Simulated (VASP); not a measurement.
Here is a VASP 6.6.1 calculation.

INCAR

```
  PREC = Accurate
  ENCUT = 520
  EDIFF = 1E-7
  ISMEAR = 0
  SIGMA = 0.1
  LREAL = F
  LASPH = T
  NELM = 100
  ALGO = Fast
  ISIF = 2
  LWAVE = F
  LCHARG = F
  GGA = PE
  NBANDS = 30
```

File KPOINTS:

```
regular mesh
0
Gamma
  9 9 9
```

Contents of POSCAR:

```
AgAu3
1.0
    4.0936868782     -0.2472978924     -0.2472978924
   -0.2472978924      4.0936868782     -0.2472978924
   -0.2472978924     -0.2472978924      4.0936868782
Ag Au
1 3
Direct
    0.5000000000      0.5000000000      0.5000000000
    0.5000000000      0.0000000000      0.0000000000
    0.0000000000      0.5000000000      0.0000000000
    0.0000000000      0.0000000000      0.5000000000
```

Potentials or basis: VASP PAW PBE potentials, release 64 (Ag, Au).

Run with:

```console
$ cat potpaw_PBE.64/Ag/POTCAR potpaw_PBE.64/Au/POTCAR > POTCAR
$ mpirun -np 1 vasp_std > vasp.out
```

(1) Predict the band gap on the k mesh.

(2) Predict the pressure.

Results:

(1) none (metal or under the smearing width).

(2) 12.7 GPa.

Run time: the PBE single point behind this (4 atoms in its input) took 2 min of wall time on one MPI rank of Intel Xeon Platinum 8259CL (Skylake/Cascade Lake). The host was shared with other jobs, which can slow a run.
